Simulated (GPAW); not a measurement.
# Nb3Au (Pm-3n) in GPAW: a series of runs

The runs below take Nb3Au through energy-loss spectrum, band structure, with PBE, LDA.

Program: GPAW 26.7.0. These are calculated values, not measurements. Logs are shortened: lines on timing, memory, paths and dates and some standing lists are left out, and cuts for length are marked. The log counts tension as positive stress, the text compression.

## 1. The structure

The structure is cubic, space group Pm-3n (No. 223). Conventional cell: a = 5.250 Å, b = 5.250 Å, c = 5.250 Å, α = 90.00°, β = 90.00°, γ = 90.00°. Au (site symmetry m-3) is surrounded by 12 Nb at 2.93 Å. Nb (site symmetry -4m2) has 2 Nb at 2.62 Å and 4 Au at 2.93 Å as nearest neighbours.

## 2. Energy-loss spectrum, PBE

The input, run.py:

```python
import numpy as np
from ase import Atoms
from ase.dft.bandgap import bandgap
from ase.io import write
from gpaw import GPAW, PW
from gpaw.response.df import DielectricFunction

atoms = Atoms(['Au', 'Au', 'Nb', 'Nb', 'Nb', 'Nb', 'Nb', 'Nb'],
              cell=[[5.2495374304, 0.0, 0.0],
                    [0.0, 5.2495374304, 0.0],
                    [0.0, 0.0, 5.2495374304]],
              scaled_positions=[[0.5, 0.5, 0.5],
                                [0.0, 0.0, 0.0],
                                [0.0, 0.5, 0.25],
                                [0.0, 0.5, 0.75],
                                [0.5, 0.25, 0.0],
                                [0.75, 0.0, 0.5],
                                [0.5, 0.75, 0.0],
                                [0.25, 0.0, 0.5]],
              pbc=True)

calc = GPAW(mode=PW(400),
            xc='PBE',
            kpts={'size': (4, 4, 4), 'gamma': True},
            occupations={'name': 'fermi-dirac', 'width': 0.05},
            nbands=87,
            convergence={'density': 1e-06},
            maxiter=150,
            txt='gpaw.txt')
atoms.calc = calc
energy = atoms.get_potential_energy()
calc.write('gs.gpw')
write('result.traj', atoms)
print(f'Energy: {energy:.6f} eV')
print('Fermi level:', round(calc.get_fermi_level(), 4), 'eV')
print(f'Gap: {bandgap(calc)[0]:.4f} eV, direct: {bandgap(calc, direct=True)[0]:.4f} eV')

dense = calc.fixed_density(kpts={'size': (5, 5, 5), 'gamma': True},
                           nbands=120, convergence={'bands': 114, 'eigenstates': 1e-7},
                           update_fermi_level=True, txt='dense.txt')
dense.write('dense.gpw', mode='all')

df = DielectricFunction('dense.gpw', frequencies={'type': 'nonlinear', 'domega0': 0.05, 'omega2': 10},
                        eta=0.2, ecut=50, nbands=114, txt='df.txt')
for i, q_c in enumerate([[0.0, 0.0, 0.2], [0.0, 0.0, 0.6]]):
    eels0, eels = df.get_eels_spectrum(xc='RPA', q_c=q_c, filename=f'eels_{i}.csv')
    q = np.linalg.norm(2 * np.pi * np.array(q_c) @ atoms.cell.reciprocal())
    w = df.get_frequencies()
    print(f'|q| = {q:.4f} 1/A: loss peak at {w[eels[w < 45].argmax()]:.3f} eV (below 45 eV)')
```

Potentials or basis: GPAW PAW data sets (gpaw-data 1.2.1), pw.

Launch:

```
$ OMP_NUM_THREADS=1 python run.py
```

gpaw.txt:

```text
__  _  _
 | _ |_)|_||  |
 |__||  | ||/\| - 26.7.0

Input parameters:
  mode=PW(ecut=400.0),
  convergence={'density': 1e-06},
  kpts=MonkhorstPack(size=(4, 4, 4), gamma=True),
  maxiter=150,
  nbands=87,
  occupations=Occupations(name='fermi-dirac', width=0.05),
  xc=XC(name='PBE')

Diagonalizing LCAO Hamiltonian
Converting LCAO to pw mode
    .------------.
   /|            |
  / |            |
 *Nb|            |
 |  |            |
 |  |    Au      |
 |NbNb-----Nb----.
 | /      Nb    /
 |/     Nb     /
 Au-----------*

Atoms  # Å, Bohr magnetons
|   | symbol |        x |        y |        z |    initial magnetic moments |
|---|--------|----------|----------|----------|-----------------------------|
| 0 |     Au | 2.624769 | 2.624769 | 2.624769 | ( 0.0000,  0.0000,  0.0000) |
| 1 |     Au | 0.000000 | 0.000000 | 0.000000 | ( 0.0000,  0.0000,  0.0000) |
| 2 |     Nb | 0.000000 | 2.624769 | 1.312384 | ( 0.0000,  0.0000,  0.0000) |
| 3 |     Nb | 0.000000 | 2.624769 | 3.937153 | ( 0.0000,  0.0000,  0.0000) |
| 4 |     Nb | 2.624769 | 1.312384 | 0.000000 | ( 0.0000,  0.0000,  0.0000) |
| 5 |     Nb | 3.937153 | 0.000000 | 2.624769 | ( 0.0000,  0.0000,  0.0000) |
| 6 |     Nb | 2.624769 | 3.937153 | 0.000000 | ( 0.0000,  0.0000,  0.0000) |
| 7 |     Nb | 1.312384 | 0.000000 | 2.624769 | ( 0.0000,  0.0000,  0.0000) |

Unit cell  # Å
| periodic |        x |        y |        z |  lengths |    angles |
|----------|----------|----------|----------|----------|-----------|
|      yes | 5.249537 | 0.000000 | 0.000000 | 5.249537 | 90.000000 |
|      yes | 0.000000 | 5.249537 | 0.000000 | 5.249537 | 90.000000 |
|      yes | 0.000000 | 0.000000 | 5.249537 | 5.249537 | 90.000000 |

Number of symmetries: 24
Symmetry operations  # r_c * U_cc + t_c -> r_c
|    | kind |            matrix            |
|----|------|------------------------------|
|  0 |  E   |  1, 0, 0,  0, 1, 0,  0, 0, 1 |
|  1 |  σ   |  1, 0, 0,  0, 1, 0,  0, 0,-1 |
|  2 |  σ   |  1, 0, 0,  0,-1, 0,  0, 0, 1 |
|  3 |  C2  |  1, 0, 0,  0,-1, 0,  0, 0,-1 |
|  4 |  C3  |  0, 1, 0,  0, 0, 1,  1, 0, 0 |
|  5 |  S6  |  0, 1, 0,  0, 0, 1, -1, 0, 0 |
|  6 |  S6  |  0, 1, 0,  0, 0,-1,  1, 0, 0 |
|  7 |  C3  |  0, 1, 0,  0, 0,-1, -1, 0, 0 |
|  8 |  C3  |  0, 0, 1,  1, 0, 0,  0, 1, 0 |
|  9 |  S6  |  0, 0, 1,  1, 0, 0,  0,-1, 0 |
| 10 |  S6  |  0, 0, 1, -1, 0, 0,  0, 1, 0 |
| 11 |  C3  |  0, 0, 1, -1, 0, 0,  0,-1, 0 |
| 12 |  S6  |  0, 0,-1,  1, 0, 0,  0, 1, 0 |
| 13 |  C3  |  0, 0,-1,  1, 0, 0,  0,-1, 0 |
| 14 |  C3  |  0, 0,-1, -1, 0, 0,  0, 1, 0 |
| 15 |  S6  |  0, 0,-1, -1, 0, 0,  0,-1, 0 |
| 16 |  S6  |  0,-1, 0,  0, 0, 1,  1, 0, 0 |
| 17 |  C3  |  0,-1, 0,  0, 0, 1, -1, 0, 0 |
| 18 |  C3  |  0,-1, 0,  0, 0,-1,  1, 0, 0 |
| 19 |  S6  |  0,-1, 0,  0, 0,-1, -1, 0, 0 |
| 20 |  σ   | -1, 0, 0,  0, 1, 0,  0, 0, 1 |
| 21 |  C2  | -1, 0, 0,  0, 1, 0,  0, 0,-1 |
| 22 |  C2  | -1, 0, 0,  0,-1, 0,  0, 0, 1 |
| 23 |  i   | -1, 0, 0,  0,-1, 0,  0, 0,-1 |

BZ-sampling:
  Number of BZ points: 64
  Number of IBZ points: 11

  Monkhorst-Pack size: [4, 4, 4]
  Monkhorst-Pack shift: [0.125, 0.125, 0.125]

K-points  # in reciprocal-cell coordinates
|     |                                coordinates |     weight |
|-----|--------------------------------------------|------------|
|   0 | (  0.00000000,   0.00000000,   0.00000000) | 0.01562500 |
|   1 | (  0.25000000,   0.00000000,   0.00000000) | 0.09375000 |
|   2 | (  0.25000000,   0.25000000,   0.00000000) | 0.18750000 |
|   3 | (  0.25000000,   0.25000000,   0.25000000) | 0.12500000 |
|   4 | (  0.50000000,   0.00000000,   0.00000000) | 0.04687500 |
|   5 | (  0.50000000,   0.00000000,   0.25000000) | 0.09375000 |
|   6 | (  0.50000000,   0.25000000,   0.00000000) | 0.09375000 |
|   7 | (  0.50000000,   0.25000000,   0.25000000) | 0.18750000 |
|   8 | (  0.50000000,   0.50000000,   0.00000000) | 0.04687500 |
|   9 | (  0.50000000,   0.50000000,   0.25000000) | 0.09375000 |
| ... |                                            |            |
|  10 | (  0.50000000,   0.50000000,   0.50000000) | 0.01562500 |

Plane wave coefficients: 2666
Cutoff: 400.0 eV

Spin-components: 1 (collinear spins)
Bands:           87
Projectors:      48
Spin-degeneracy: 2
Datatype:        complex128

Parallelization:
  kpt:    1
  domain: 1
  band:   1

Density:
  Valence electrons: 100.0
  Components: 1
  Grid points: [25 25 25]
  Charge: 0.0  # |e|

Potential:
  Grid points: [25 25 25]

species:
  Au:
    name:    Gold
    Z:       79.0
    valence: 11
    core:    68
    charge:  0.0  # [|e|]
    compensation charges:
      type: gauss
      rc: 0.42  # [Å]
      lmax: 2
    cutoffs:
      filter: 2.33  # [Å]
      core: 2.81  # [Å]
    projectors
    | kind |    occ | energy [eV] | rcut [Å] |
    |------|--------|-------------|----------|
    |   6s |  1.000 |      -5.728 |    1.323 |
    |   6p |  0.000 |      -0.775 |    1.323 |
    |   5d | 10.000 |      -6.891 |    1.323 |
    |    s |        |      21.484 |    1.323 |
    |    p |        |      26.436 |    1.323 |
    |    d |        |      20.321 |    1.323 |

    Using partial waves for Au as LCAO basis

  Nb:
    name:    Niobium
    Z:       41.0
    valence: 13
    core:    28
    charge:  0.0  # [|e|]
    compensation charges:
      type: gauss
      rc: 0.40  # [Å]
      lmax: 2
    cutoffs:
      filter: 2.35  # [Å]
      core: 1.51  # [Å]
    projectors
    | kind |    occ | energy [eV] | rcut [Å] |
    |------|--------|-------------|----------|
    |   4s |  2.000 |     -58.361 |    1.323 |
    |   5s |  1.000 |      -3.980 |    1.323 |
    |   4p |  6.000 |     -34.526 |    1.323 |
    |   5p |  0.000 |      -1.111 |    1.323 |
    |   4d |  4.000 |      -3.041 |    1.244 |
    |    d |        |      24.171 |    1.244 |

    Using partial waves for Nb as LCAO basis

Reference energy: -1656633.428953  # eV

eigensolver:
  PPCG
  Converge bands: occupied
  niter=2

density mixing:
  MSR1-Mixer
  Pratt-step length: 0.05
  Maximum mixing coefficient: 0.75
  Old densities: 10
  SVD Regularization: 0.005
  Good broyden scale: 1.0
  Trust region scale: 1.0
  Backstep threshold: 4.0
  History deletion threshold: 6.0
  Fourier metric: weight=20.0, sigma=0.015

occupation numbers:
  Fermi-Dirac:
    width: 0.0500  # eV

poisson solver:
  ecut: 3200.0  # eV

xc functional:
  name: PBE with 2 nearest neighbor stencil

convergence criteria:
- Maximum integral of absolute [dens]ity change: 1e-06 electrons / valence electron
- Maximum [total energy] change in last 3 cyles: 0.0005 eV / valence electron
- Maximum integral of absolute [eigenst]ate change: 4e-08 eV^2 / valence electron
maximum number of iterations: 150

SCF iterations
|iter     | |      energy | eigst |  dens |
|---------|-|-------------|-------|-------|
|iter:   1| |  -76.008030 | +0.21 |       |
|iter:   2| |  -74.428387 | -1.71 | -0.95 |
|iter:   3| |  -69.664990 | -1.14 | -0.99 |
|iter:   4| |  -69.278338 | -1.96 | -1.52 |
|iter:   5| |  -69.264568 | -3.26 | -2.02 |
|iter:   6| |  -69.262782c| -3.66 | -2.28 |
|iter:   7| |  -69.261608c| -4.55 | -2.95 |
|iter:   8| |  -69.261487c| -5.33 | -3.26 |
|iter:   9| |  -69.261504c| -6.33 | -3.97 |
|iter:  10| |  -69.261506c| -7.10 | -4.38 |
|iter:  11| |  -69.261509c| -7.79c| -4.95 |
|iter:  12| |  -69.261509c| -8.25c| -5.52 |
|iter:  13| |  -69.261509c| -8.62c| -5.96 |
|iter:  14| |  -69.261509c| -8.92c| -6.69c|

Converged in 14 steps
Energy contributions relative to reference atoms: (reference = -1656633.428953)

Energy contributions:
  Kinetic:         -58.660792
  Coulomb:          22.230122
  Zero:              0.172114
  External:          0.000000
  Xc:              -32.963602
  Entropy:          -0.078704
  Spinorbit:         0.000000
  ----------------------------
  Free energy:     -69.300861
  Extrapolated:    -69.261509

dipole moment: (-56.929248, -56.929248, -56.929248)  # |e|*Ang

Fermi level: 11.276
Eigenvalues  # (at kpt = [0.000, 0.000, 0.000])
| band index |      eig [eV] | occ [0-2] |
|------------|---------------|-----------|
|          0 |       -43.742 |     2.000 |
|        ... |               |           |
|         41 |         8.973 |     2.000 |
|         42 |         8.973 |     2.000 |
|         43 |         9.100 |     2.000 |
|         44 |         9.100 |     2.000 |
|         45 |         9.664 |     2.000 |
|         46 |        10.068 |     2.000 |
[... 8 lines left out ...]
|         55 |        13.473 |     0.000 |
|         56 |        13.473 |     0.000 |
|        ... |               |           |
|         86 |        24.529 |     0.000 |

No gap
No difference between direct/indirect transitions
# Writing to gs.gpw (mode='')
```

Run time: 4.6 min. Hardware: 1 thread of Arm Neoverse V1, shared host; peak memory 0.67 GiB.

What came out:

| Item | Value |
| --- | --- |
| Free energy | -69.3009 eV |
| Band gap on the k mesh | none (metal or under the smearing width) |

Caveat: the highest transitions drop out of the frequency grid; the Lanczos chain is short for so many electrons, so humps in the spectrum may be artefacts.

## 3. Energy-loss spectrum, PBE

This run uses another cell than the first one, of 18.79 Å³/atom, 1.039 times its volume.

Changes to run.py since step 2:

```diff
@@ -8,5 +8,5 @@
 atoms = Atoms(['Au', 'Au', 'Nb', 'Nb', 'Nb', 'Nb', 'Nb', 'Nb'],
-              cell=[[5.2495374304, 0.0, 0.0],
-                    [0.0, 5.2495374304, 0.0],
-                    [0.0, 0.0, 5.2495374304]],
+              cell=[[5.3172808689, 0.0, 0.0],
+                    [0.0, 5.3172808689, 0.0],
+                    [0.0, 0.0, 5.3172808689]],
               scaled_positions=[[0.5, 0.5, 0.5],
```

Potentials or basis: GPAW PAW data sets (gpaw-data 1.2.1), pw.

Launch:

```
$ OMP_NUM_THREADS=1 python run.py
```

gpaw.txt:

```text
__  _  _
 | _ |_)|_||  |
 |__||  | ||/\| - 26.7.0

Input parameters:
  mode=PW(ecut=400.0),
  convergence={'density': 1e-06},
  kpts=MonkhorstPack(size=(4, 4, 4), gamma=True),
  maxiter=150,
  nbands=87,
  occupations=Occupations(name='fermi-dirac', width=0.05),
  xc=XC(name='PBE')

Diagonalizing LCAO Hamiltonian
Converting LCAO to pw mode
    .------------.
   /|            |
  / |            |
 *Nb|            |
 |  |            |
 |  |    Au      |
 |  |            |
 |NbNb-----Nb----.
 | /      Nb    /
 |/     Nb     /
 Au-----------*

Atoms  # Å, Bohr magnetons
|   | symbol |        x |        y |        z |    initial magnetic moments |
|---|--------|----------|----------|----------|-----------------------------|
| 0 |     Au | 2.658640 | 2.658640 | 2.658640 | ( 0.0000,  0.0000,  0.0000) |
| 1 |     Au | 0.000000 | 0.000000 | 0.000000 | ( 0.0000,  0.0000,  0.0000) |
| 2 |     Nb | 0.000000 | 2.658640 | 1.329320 | ( 0.0000,  0.0000,  0.0000) |
| 3 |     Nb | 0.000000 | 2.658640 | 3.987961 | ( 0.0000,  0.0000,  0.0000) |
| 4 |     Nb | 2.658640 | 1.329320 | 0.000000 | ( 0.0000,  0.0000,  0.0000) |
| 5 |     Nb | 3.987961 | 0.000000 | 2.658640 | ( 0.0000,  0.0000,  0.0000) |
| 6 |     Nb | 2.658640 | 3.987961 | 0.000000 | ( 0.0000,  0.0000,  0.0000) |
| 7 |     Nb | 1.329320 | 0.000000 | 2.658640 | ( 0.0000,  0.0000,  0.0000) |

Unit cell  # Å
| periodic |        x |        y |        z |  lengths |    angles |
|----------|----------|----------|----------|----------|-----------|
|      yes | 5.317281 | 0.000000 | 0.000000 | 5.317281 | 90.000000 |
|      yes | 0.000000 | 5.317281 | 0.000000 | 5.317281 | 90.000000 |
|      yes | 0.000000 | 0.000000 | 5.317281 | 5.317281 | 90.000000 |

Number of symmetries: 24
Symmetry operations  # r_c * U_cc + t_c -> r_c
|    | kind |            matrix            |
|----|------|------------------------------|
|  0 |  E   |  1, 0, 0,  0, 1, 0,  0, 0, 1 |
|  1 |  σ   |  1, 0, 0,  0, 1, 0,  0, 0,-1 |
|  2 |  σ   |  1, 0, 0,  0,-1, 0,  0, 0, 1 |
|  3 |  C2  |  1, 0, 0,  0,-1, 0,  0, 0,-1 |
|  4 |  C3  |  0, 1, 0,  0, 0, 1,  1, 0, 0 |
|  5 |  S6  |  0, 1, 0,  0, 0, 1, -1, 0, 0 |
|  6 |  S6  |  0, 1, 0,  0, 0,-1,  1, 0, 0 |
|  7 |  C3  |  0, 1, 0,  0, 0,-1, -1, 0, 0 |
|  8 |  C3  |  0, 0, 1,  1, 0, 0,  0, 1, 0 |
|  9 |  S6  |  0, 0, 1,  1, 0, 0,  0,-1, 0 |
| 10 |  S6  |  0, 0, 1, -1, 0, 0,  0, 1, 0 |
| 11 |  C3  |  0, 0, 1, -1, 0, 0,  0,-1, 0 |
| 12 |  S6  |  0, 0,-1,  1, 0, 0,  0, 1, 0 |
| 13 |  C3  |  0, 0,-1,  1, 0, 0,  0,-1, 0 |
| 14 |  C3  |  0, 0,-1, -1, 0, 0,  0, 1, 0 |
| 15 |  S6  |  0, 0,-1, -1, 0, 0,  0,-1, 0 |
| 16 |  S6  |  0,-1, 0,  0, 0, 1,  1, 0, 0 |
[... 79 lines left out ...]

  Nb:
    name:    Niobium
    Z:       41.0
    valence: 13
    core:    28
    charge:  0.0  # [|e|]
    compensation charges:
      type: gauss
      rc: 0.40  # [Å]
      lmax: 2
    cutoffs:
      filter: 2.35  # [Å]
      core: 1.51  # [Å]
    projectors
    | kind |    occ | energy [eV] | rcut [Å] |
    |------|--------|-------------|----------|
    |   4s |  2.000 |     -58.361 |    1.323 |
    |   5s |  1.000 |      -3.980 |    1.323 |
    |   4p |  6.000 |     -34.526 |    1.323 |
    |   5p |  0.000 |      -1.111 |    1.323 |
    |   4d |  4.000 |      -3.041 |    1.244 |
    |    d |        |      24.171 |    1.244 |

    Using partial waves for Nb as LCAO basis

Reference energy: -1656633.428953  # eV

eigensolver:
  PPCG
  Converge bands: occupied
  niter=2

density mixing:
  MSR1-Mixer
  Pratt-step length: 0.05
  Maximum mixing coefficient: 0.75
  Old densities: 10
  SVD Regularization: 0.005
  Good broyden scale: 1.0
  Trust region scale: 1.0
  Backstep threshold: 4.0
  History deletion threshold: 6.0
  Fourier metric: weight=20.0, sigma=0.015

occupation numbers:
  Fermi-Dirac:
    width: 0.0500  # eV

poisson solver:
  ecut: 3200.0  # eV

xc functional:
  name: PBE with 2 nearest neighbor stencil

convergence criteria:
- Maximum integral of absolute [dens]ity change: 1e-06 electrons / valence electron
- Maximum [total energy] change in last 3 cyles: 0.0005 eV / valence electron
- Maximum integral of absolute [eigenst]ate change: 4e-08 eV^2 / valence electron
maximum number of iterations: 150

SCF iterations
|iter     | |      energy | eigst |  dens |
|---------|-|-------------|-------|-------|
|iter:   1| |  -75.769459 | +0.18 |       |
|iter:   2| |  -74.242380 | -1.74 | -0.94 |
|iter:   3| |  -69.496958 | -1.08 | -0.98 |
|iter:   4| |  -69.082587 | -1.94 | -1.52 |
|iter:   5| |  -69.065672 | -3.23 | -2.00 |
|iter:   6| |  -69.063065c| -3.70 | -2.24 |
|iter:   7| |  -69.063151c| -4.66 | -3.08 |
|iter:   8| |  -69.062807c| -5.23 | -3.36 |
|iter:   9| |  -69.062822c| -6.39 | -3.93 |
|iter:  10| |  -69.062827c| -7.19 | -4.31 |
|iter:  11| |  -69.062828c| -7.55c| -5.06 |
|iter:  12| |  -69.062828c| -8.07c| -5.44 |
|iter:  13| |  -69.062829c| -8.36c| -5.91 |
|iter:  14| |  -69.062829c| -8.72c| -6.74c|

Converged in 14 steps
Energy contributions relative to reference atoms: (reference = -1656633.428953)

Energy contributions:
  Kinetic:         -80.862909
  Coulomb:          40.178512
  Zero:              0.190731
  External:          0.000000
  Xc:              -28.524908
  Entropy:          -0.088509
  Spinorbit:         0.000000
  ----------------------------
  Free energy:     -69.107083
  Extrapolated:    -69.062829

dipole moment: (-57.641527, -57.641527, -57.641527)  # |e|*Ang

Fermi level: 10.720
Eigenvalues  # (at kpt = [0.000, 0.000, 0.000])
| band index |      eig [eV] | occ [0-2] |
|------------|---------------|-----------|
|          0 |       -44.354 |     2.000 |
|        ... |               |           |
|         41 |         8.539 |     2.000 |
|         42 |         8.539 |     2.000 |
|         43 |         8.589 |     2.000 |
|         44 |         8.589 |     2.000 |
|         45 |         9.217 |     2.000 |
|         46 |         9.513 |     2.000 |
[... 8 lines left out ...]
|         55 |        12.821 |     0.000 |
|         56 |        12.821 |     0.000 |
|        ... |               |           |
|         86 |        23.945 |     0.000 |

No gap
No difference between direct/indirect transitions
# Writing to gs.gpw (mode='')
```

df.txt:

```text
NonLinearFrequencyDescriptor(from 0.000 to 80.083 eV, 372 points)
NonLinearFrequencyDescriptor(from 0.000 to 80.083 eV, 372 points)

Calculating chi0 body with:
    Ground state adapter containing:
    Number of spins: 1
    Number of kpoints: 125
    Number of irreducible kpoints: 11
    Number of completely occupied states: 47
    Number of partially occupied states: 54

    Linear response parametrization:
    q_c: [0.0, 0.0, 0.2]
    Number of frequency points: 372
    Planewave cutoff: 50.0
    Number of bands: 114
    Number of planewaves: 114
    Broadening (eta): 0.2

Integrating chi0 body.

Symmetries of q_c:
    Direct symmetries (Uq -> q): 4
    Indirect symmetries (TUq -> q): 0
In total 4 allowed symmetries.

Integral kind: spectral function

Finished calculating chi0

Calculating chi0 body with:
    Ground state adapter containing:
    Number of spins: 1
    Number of kpoints: 125
    Number of irreducible kpoints: 11
    Number of completely occupied states: 47
    Number of partially occupied states: 54

    Linear response parametrization:
    q_c: [0.0, 0.0, 0.6]
    Number of frequency points: 372
    Planewave cutoff: 50.0
    Number of bands: 114
    Number of planewaves: 118
    Broadening (eta): 0.2

Integrating chi0 body.

Symmetries of q_c:
    Direct symmetries (Uq -> q): 4
    Indirect symmetries (TUq -> q): 0
In total 4 allowed symmetries.

Integral kind: spectral function

Finished calculating chi0
```

It took 4.6 min on 1 thread of Arm Neoverse V1, shared host; peak memory 0.69 GiB.

What came out:

* Free energy: -69.1071 eV
* Band gap on the k mesh: none (metal or under the smearing width)

Caveat: the highest transitions drop out of the frequency grid; the Lanczos chain is short for so many electrons, so humps in the spectrum may be artefacts.

(Part 1 of 2 ends here.)
